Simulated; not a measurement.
**Cs: equation of state with PBE**

The system is Cs.

```
Cs
1.0
    -2.75008    2.75008    4.09724
     2.75008   -2.75008    4.09724
     2.75008    2.75008   -4.09724
Cs
1
Direct
  0.00000 0.00000 0.00000
```

This isn't the form of Cs at room conditions, which is bcc.

```
Program             : unnamed code
Task                : equation of state
Functional          : PBE
Potentials or basis : built-in PAW
Cutoff              : 420 eV
Density cutoff      : 1680 eV
k mesh              : 7 × 7 × 7
Occupations         : fermi-dirac, width 0.05 eV
Spin                : no spin polarisation
```

The equilibrium volume is 116.62 Å³/atom (rough: see the caveat) and the bulk modulus at fixed shape and positions is 2.0 GPa (rough).

Energy against volume, from the lowest point:
```tsv
volume (Å³/atom)	energy (meV/atom)
116.511	0.00
118.990	0.29
121.469	1.16
123.948	2.57
126.427	4.47
128.906	6.80
131.385	9.54
```

All runs of the series together: 19 s on 2 threads of Arm Neoverse N1 (shared host).

Caveat: the minimum lies near or beyond the end of the volumes run; the cell was scaled at fixed shape and fractional positions, which overstates the stiffness of a crystal with free parameters, most of all of layers and chains. The run has no spin-orbit coupling, so splittings on Cs are missing.
